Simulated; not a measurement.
**Al3Ni2 (P-3m1), generalised stacking fault**

Theory: DFT PBEsol, scalar-relativistic, plane waves, PAW. Settings: plane waves to 420 eV, k-mesh 12×10×5 (Γ-centred), Gaussian smearing 0.15 eV. No spin polarisation. A magnetic state may lie lower. Energies are free energies at this smearing, counted from the undisturbed cell; pressure is positive in compression.

The starting cell (relaxed at this level):

```xyz
15
Lattice="2.0016 -3.4668 0.0000 0.0000 0.0000 -4.8595 8.0063 6.9336 0.0000" Properties=species:S:1:pos:R:3 pbc="T T T"
Al    7.5615    6.5485    0.0000
Al    3.5584   -0.3852    0.0000
Al    5.5600    3.0817    0.0000
Al    1.5568   -1.5408   -1.7116
Al    3.5584    1.9260   -1.7116
Al    7.5615    1.9260   -1.7116
Al    1.5568    0.7704   -3.1479
Al    5.5600    0.7704   -3.1479
Al    7.5615    4.2373   -3.1479
Ni    1.5568   -1.5408   -4.1521
Ni    3.5584    1.9260   -4.1521
Ni    7.5615    1.9260   -4.1521
Ni    1.5568    0.7704   -0.7074
Ni    5.5600    0.7704   -0.7074
Ni    7.5615    4.2373   -0.7074
```

The cut lies on the cell's a–b face, a (1 0 0) plane (indices in the standard cell, whose axes needn't be the Cartesian ones shown) of area 19.45 Å², between layers 1.16 Å apart. Vector c is tilted by f times 1·a − 1·b (length 6.296 Å) with the atoms' Cartesian places fixed: one unrelaxed fault a cell. The cell is metallic on the mesh throughout.

```tsv
f	γ (mJ/m²)	shear traction, the slope of γ along the slip (GPa)
0.0000	0	0.0
0.1667	2792	62.9
0.3333	16056	149.5
0.5000	?	?
```

Question: Give the withheld values.

Answer: γ (mJ/m²) at f = 0.5000: 16021; shear traction, the slope of γ along the slip (GPa) at f = 0.5000: -138.0.

Cost: 4 runs of about 33 core-minutes in all, on Arm Neoverse V2 (shared hosts).